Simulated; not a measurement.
# AgCNO: what symmetry allows forces and stress to be

```
Ag C N O
1.0
     3.50543    0.05575   -0.03539
     0.10399    6.38627    0.05677
    -0.05670    0.04876    5.41887
Ag C N O
2 2 2 2
Cartesian
  0.0000 0.0000 0.0000
  0.0520 3.1931 0.0284
  1.1688 4.8519 3.1477
  2.3840 1.6389 2.2925
  0.7922 4.8159 4.2743
  2.7605 1.6749 1.1660
  1.6242 4.8212 2.0457
  1.9285 1.6696 3.3946
```

All numbers below come from DFT PBE+D3(BJ), scalar-relativistic, plane waves, PAW.

Settings: cutoff 420 eV, Γ-centred mesh 8×4×4 on the computed 8-atom cell, Gaussian smearing of 0.02 eV; no spin polarisation.

This distorted cell has space group P-1, with 2 operations.

Problem. Without a calculation: in which directions can each atom feel a force?

Solution. A force must be left unchanged by every operation that keeps its atom in place, so it lies in the space that those operations leave fixed. Atoms that the group maps onto each other feel forces of one size.
```
atom site symmetry operations at the site equivalent to atom allowed force (Cartesian)
 Ag1             -1                       2                   1                       none
 Ag2             -1                       2                   2                       none
  C3              1                       1                   3              any direction
  C4              1                       1                   3              any direction
  N5              1                       1                   5              any direction
  N6              1                       1                   5              any direction
  O7              1                       1                   7              any direction
  O8              1                       1                   7              any direction
```

That leaves 9 independent force components of 24. A relaxation in this cell that keeps the symmetry moves the atoms in these directions alone.

Problem. And the stress tensor?

Solution. It must be invariant under the point group, which leaves 6 independent components.

Problem. Do the computed values obey this?

Solution. Yes. Forces (eV/Å):
```
Ag1  0.000  0.000  0.000
Ag2  0.000  0.000  0.000
C3   0.752 -0.331 -1.332
C4  -0.752  0.331  1.332
N5  -0.883  0.271  1.813
N6   0.883 -0.271 -1.813
O7   0.006  0.199 -0.279
O8  -0.006 -0.199  0.279
```

Stress (GPa, compression positive, xx yy zz yz xz xy): 0.03 -1.12 6.28 -0.54 -1.79 0.23. The program imposes the same operations on density, forces and stress, so this confirms the analysis and is no independent test of the calculation.

Cost: 1 run of about 0.29 core-minutes, on Arm Neoverse V1 (shared hosts).